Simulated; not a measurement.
The system is SnAs.

```
CELL_PARAMETERS angstrom
0.00000 2.84050 2.84050
2.84050 0.00000 2.84050
2.84050 2.84050 0.00000
ATOMIC_POSITIONS crystal
Sn 0.00000 0.00000 0.00000
As 0.50000 0.50000 0.50000
```

Base run:

- Program: an electronic-structure code
- Functional: RPBE
- Potentials or basis: all-electron LAPW, scalar-relativistic
- Cutoff: 227 eV (chosen from the basis error)
- Basis error allowed: 0.001 eV/atom
- k mesh: 8 × 8 × 8
- Occupations: gaussian, width 0.02 eV
- Spin: no spin polarisation

Its results: band gap on the k mesh none (metal or under the smearing width); pressure 6.6 GPa.

Q: The run is repeated on the same cell with these changes: functional from RPBE to PBE; occupations from gaussian, width 0.02 eV to gaussian, width 0.021 eV. What comes out?

A: Band gap on the k mesh none (metal or under the smearing width); pressure 4.9 GPa.

Wall time of the runs with 2 atoms in the input: RPBE single point, 8.1 s; PBE single point, 8.5 s. They ran on one thread of Arm Neoverse V1. This isn't a like-for-like benchmark. The hosts were shared with other jobs. The program was a development build.
